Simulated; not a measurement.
## What DFT gives for Sr2ZnN2

```
CELL_PARAMETERS angstrom
0.00000 3.88079 0.00000
3.88079 0.00000 0.00000
1.94039 1.94039 -6.50772
ATOMIC_POSITIONS crystal
Sr 0.34090 0.34090 0.31820
Sr 0.65910 0.65910 0.68180
Zn 0.00000 0.00000 0.00000
N 0.14490 0.14490 0.71020
N 0.85510 0.85510 0.28980
```

Method: r2SCAN, no spin polarisation; PAW, plane waves to 500 eV, 7×7×7 Γ-centred mesh, fermi-dirac occupations (width 0.0122 eV), atoms fixed.

(1) What is the formation energy?

(2) Is the cell too large or too small?

(3) What do density and ELF say about some of the short contacts?

(4) Where is the largest force?

(5) How is the charge shared?

(6) What is the band gap?

Origin: a database entry at a rescaled volume.

## Answers

(1) -0.71 eV an atom against the elements' usual phases (free molecules for gases, crystals otherwise, with no correction for O₂ or N₂), so it is bound against them; other compounds may still compete. Relaxing would lower it.

(2) The pressure is -3.2 GPa (compression positive), so with the atoms held at these fractions the cell would first shrink; the forces are large, so a full relaxation may end otherwise. The principal stresses -7.1, -1.3, -1.3 GPa differ, so its shape would change too.

(3) Zn–N at 1.89 Å: least valence density 0.80 e/Å³ and ELF 0.38 there. Sr–N at 2.55 Å: least valence density 0.25 e/Å³ and ELF 0.12 there, a closed-shell (ionic or weak) contact. Both are smooth PAW fields, read partly inside the augmentation spheres.

(4) The largest is on N5 (and as large on other atoms): 0.96 eV/Å, components (0.00, 0.00, 0.96). It makes 0° with the line to a nearest neighbour, Zn3 at 1.89 Å, pointing towards it.

(5) Bader charges in e: Sr +1.47, Zn +0.49, N -1.72. In the mean Sr gives up most and N takes most.

(6) The gap is 0.95 eV, indirect (the least direct gap found is 0.96 eV). A semilocal functional usually gives too small a gap.

Timing: the run behind this (5 atoms in its input) needed 52 s of wall time on one thread (processor not recorded). The program was a development build.
